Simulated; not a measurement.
EuGe3Pt:

```
Pt Eu Ge
1.0
    -2.23165    2.23165    5.03125
     2.23165   -2.23165    5.03125
     2.23165    2.23165   -5.03125
Pt Eu Ge
1 1 3
Direct
  0.64751 0.64751 0.00000
  0.00000 0.00000 0.00000
  0.25688 0.75688 0.50000
  0.75688 0.25688 0.50000
  0.40450 0.40450 0.00000
```

| Quantity | Value |
| --- | --- |
| Program | unnamed code |
| Task | relaxation of cell and atoms |
| Functional | BLYP |
| Dispersion | D4 |
| Potentials or basis | built-in PAW |
| Cutoff | 420 eV (not typed: the program's choice for these potentials) |
| k mesh | 8 × 8 × 8 |
| Occupations | fermi-dirac, width 0.05 eV |
| Spin | collinear spin, ferromagnetic start |
| Starting moments | [0.0, 7.0, 0.0, 0.0, 0.0] μB |

At the start: volume 20.05 Å³/atom.

Problem. How do energy, volume and symmetry change on relaxing?

Solution. It ends after 5 steps and the volume is 20.57 Å³/atom (+2.6 %); space group I4mm (No. 107, to 0.05 Å); moment 6.79 μB per cell.

The path:
| step | energy change (eV) | largest force (eV/Å) | volume (Å³) |
| --- | --- | --- | --- |
| 1 | 0.0000 | 0.3099 | 100.23 |
| 2 | -0.0241 | 0.0858 | 103.49 |
| 3 | -0.0263 | 0.0258 | 102.95 |
| 4 | -0.0264 | 0.0082 | 102.87 |
| 5 | -0.0275 | 0.0082 | 102.87 |

Final structure:
```
Pt Eu Ge
1.0
    -2.25572    2.25572    5.05425
     2.25572   -2.25572    5.05425
     2.25572    2.25572   -5.05425
Pt Eu Ge
1 1 3
Direct
  0.64628 0.64628 0.00000
  0.99958 0.99958 0.00000
  0.25825 0.75825 0.50000
  0.75825 0.25825 0.50000
  0.40340 0.40340 0.00000
```

Caveat: the plane-wave basis is chosen anew once the cell has moved, so the energies of steps on either side of that aren't comparable; without U or exact exchange the f levels are misplaced, which can close gaps and shift moments and volumes; pairwise dispersion overbinds metals, which lowers pressure and volume; the PAW data sets come from PBE, with cores solved anew for the run's functional, which leaves a small shift of forces and pressure.

The BLYP+D4 cell relaxation behind this (5 atoms in its input) took 3.2 min (wall time) on 2 threads of Intel Xeon Platinum 8259CL (Skylake/Cascade Lake), with a peak memory of 0.8 GiB. Command: `dft run input.yaml --threads 2 --pin off --max-ram 5632MiB --backend cpu --events-out ev --progress --plain --runs-dir out`. The host was shared, and the program was a development build.
